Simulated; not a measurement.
Input and command of a calculation (plane waves; scalar-relativistic PAW potentials unless the input names others):

```yaml
crystal:
  lattice:
    - [3.5096336249, 0.0, 0.0]
    - [0.0, 4.968179236, 0.0]
    - [0.0, 0.0, 37.797912402]
  atoms:
    - { symbol: S, position: [0.25, 0.6347160289, 0.4211412602] }
    - { symbol: S, position: [0.25, 0.212022241, 0.421142868] }
    - { symbol: Hf, position: [0.75, 0.4233743259, 0.4628307571] }
    - { symbol: S, position: [0.75, 0.9233741789, 0.4872646693] }
    - { symbol: S, position: [0.25, 0.4233748845, 0.5127353307] }
    - { symbol: Hf, position: [0.25, 0.9233747375, 0.5371692429] }
    - { symbol: S, position: [0.75, 0.1347268224, 0.578857132] }
    - { symbol: S, position: [0.75, 0.7120330345, 0.5788587398] }
  periodic: [true, true, false]
basis:
  ecutwfc: 420
kpoints:
  mp_grid: { grid: [8, 6, 1] }
hamiltonian:
  xc: pbe
  dispersion: d3bj
  hubbard: { sites: [{ species: Hf, l: d, u_eff: 5.0 }], double_counting: fll }
scf:
  occupations: { method: gaussian, width: 0.02 }
output:
  forces: true
  eigenvalues: true
  stress: true
```

```bash
dft run input.yaml --threads 2 --pin off --max-ram 6144MiB --backend cpu --events-out ev --progress --plain --runs-dir out
```

Abridged log:
```
Warning: the atoms were moved onto the symmetric positions of the space group found under crystal.symmetry.tolerance 1.0e-5 (fractional; ...
S: projections on atomic orbitals take those of the free atom [Ne] 3s2 3p4, of charge +0.00 (hamiltonian.pseudopotentials.projection_atoms); the dataset's partial waves leave at most 1.6e-7 of an orbital's norm unspanned inside its sphere
Hf: projections on atomic orbitals take those of the free atom [Kr 4d10] 4f14 5s2 5p6 5d2 6s2, of charge +0.00 (hamiltonian.pseudopotentials.projection_atoms); the dataset's partial waves leave at most 4.9e-5 of an orbital's norm unspanned inside its sphere
Pseudopotentials: kind: paw
Pseudopotential: S, paw, valence charge 6, recommended cutoff 420 eV (normal)
Pseudopotential: Hf, paw, valence charge 26, recommended cutoff 420 eV (normal)
Functional definition: PBE
Crystal: 8 atoms, lattice volume = 659.063 Å³
Basis set: ecut = 420 eV, 12889 PW (Γ), exchange–correlation on 48×72×512 points (8 copies of the dense FFT grid, shifted against one another)
Bands: 53, of which v1, the nominal top of the filled ones, is band 44 counted from 1 (43 counted from 0)
Symmetry: 8 space group operations
Space group: Pmmn (ITA 59), of the structure as read, at distance tolerance 8.7e-5 Å
k-points: 20 of 48
Initial density: superposition of atomic densities (neutral atoms: chi_scale 0, normalization atom)
Initial wavefunctions: pseudopotential atomic-orbital guess
Functional: x = pbe(κ = 0.804, μ = 0.21951497), c = pbe(β = 0.06672455)
SCF iter   1: F=—  HF=-36859.289143 eV  |F-HF|=—  |Δ(HF+E_count)|=         —  Δρ=2.92e-2  dr2=8.03e0  ethr=3.10e-3  ⟨swp⟩=12.7  Hψ=6412  notcnv=0
SCF iter   2: F=—  HF=-36857.035934 eV  |F-HF|=—  |Δ(HF+E_count)|=    2.25e0  Δρ=1.08e-2  dr2=7.58e-1  ethr=3.10e-3  ⟨swp⟩=4.5  Hψ=2475  notcnv=0  defer=75
SCF iter   3: F=—  HF=-36857.028516 eV  |F-HF|=—  |Δ(HF+E_count)|=   7.42e-3  Δρ=5.42e-3  dr2=1.65e-1  ethr=8.61e-4  ⟨swp⟩=4.6  Hψ=2618  notcnv=0  defer=75
SCF iter   4: F=—  HF=-36857.066439 eV  |F-HF|=—  |Δ(HF+E_count)|=   3.79e-2  Δρ=2.36e-3  dr2=8.14e-2  ethr=1.88e-4  ⟨swp⟩=4.7  Hψ=2576  notcnv=0  defer=77
SCF iter   5: F=—  HF=-36857.069485 eV  |F-HF|=—  |Δ(HF+E_count)|=   3.05e-3  Δρ=7.29e-4  dr2=5.78e-3  ethr=9.25e-5  ⟨swp⟩=4.5  Hψ=1939  notcnv=0  defer=75
SCF iter   6: F=—  HF=-36857.068046 eV  |F-HF|=—  |Δ(HF+E_count)|=   1.44e-3  Δρ=2.08e-4  dr2=2.80e-4  ethr=6.57e-6  ⟨swp⟩=3.0  Hψ=2396  notcnv=0  defer=75
SCF iter   7: F=—  HF=-36857.068174 eV  |F-HF|=—  |Δ(HF+E_count)|=   1.28e-4  Δρ=7.32e-5  dr2=2.88e-5  ethr=3.19e-7  ⟨swp⟩=3.1  Hψ=2363  notcnv=0  defer=75
SCF iter   8: F=—  HF=-36857.068421 eV  |F-HF|=—  |Δ(HF+E_count)|=   2.47e-4  Δρ=1.71e-5  dr2=1.57e-6  ethr=3.27e-8  ⟨swp⟩=3.0  Hψ=2313  notcnv=0  defer=75
SCF iter   9: F=—  HF=-36857.068423 eV  |F-HF|=—  |Δ(HF+E_count)|=   1.35e-6  Δρ=3.32e-6  dr2=1.09e-7  ethr=1.79e-9  ⟨swp⟩=3.0  Hψ=2117  notcnv=0  defer=75
SCF iter  10: F=-36857.068423 eV  HF=-36857.068423 eV  |F-HF|=7.28e-10  |Δ(HF+E_count)|=   3.86e-8  Δρ=6.73e-7  dr2=4.20e-9  ethr=1.14e-10  ⟨swp⟩=20.8  Hψ=7285  notcnv=0
SCF 1 converged in 10 iterations: F = -36857.068423 eV  dr2 = 4.20e-9
SCF converged after 10 iterations
Free energy (F): -36857.068423 eV
Harris-Foulkes:  -36857.068423 eV  (|F-HF|=7.28e-10)
Internal energy: -36857.068423 eV  (E = F + TS)
E sigma→0 (E₀):  -36857.068423 eV
Fermi energy:    -5.212612 eV
  E_disp       = -2.353515  (pairwise vdW)
--- Forces (eV/Å), atoms counted from 1 ---
  atom   1  S      0.00000000     0.20269854    -0.28872526
  atom   2  S      0.00000000    -0.20269854    -0.28872526
  atom   3  Hf     0.00000000     0.00000000     0.00431211
  atom   4  S      0.00000000     0.00000000    -0.12796651
  atom   5  S      0.00000000     0.00000000     0.12796651
  atom   6  Hf     0.00000000     0.00000000    -0.00431211
  atom   7  S      0.00000000     0.20269854     0.28872526
  atom   8  S      0.00000000    -0.20269854     0.28872526
--- 2D stress c σ (N/m, compression-positive) ---
        8.410834       0.000000       0.000000
        0.000000       5.666643       0.000000
        0.000000       0.000000       0.000000
  P = ½ c Tr σ = 7.0387 N/m
  the weakly bound empty levels are not read free of the cell's end (hubbard_term)
Occupation matrices written to <dir>
```

Apart from outputs, empty bands and the relaxation, which only the reference makes, the input differs from a reference run on usual settings in hamiltonian.hubbard: not typed → {"sites": [{"species": "Hf", "l": "d", "u_eff": 5.0}], "double_counting": "fll"}. The reference, at the same geometry, ended its own course with largest force 0.006 eV/Å, gap on the mesh 0.79 eV. This run converged in 10 SCF iterations with an energy at zero smearing 1.2 eV/atom above the reference's (the Hamiltonian itself differs), largest force 0.353 eV/Å, gap on the mesh 1.15 eV.

Of two timed runs behind this (inputs of 8 atoms), the shorter took 19 s of wall time and the longer 67 s, on 2 threads (processor not recorded). Of these: PBE+D3(BJ) relaxation, 67 s. The program was a development build.
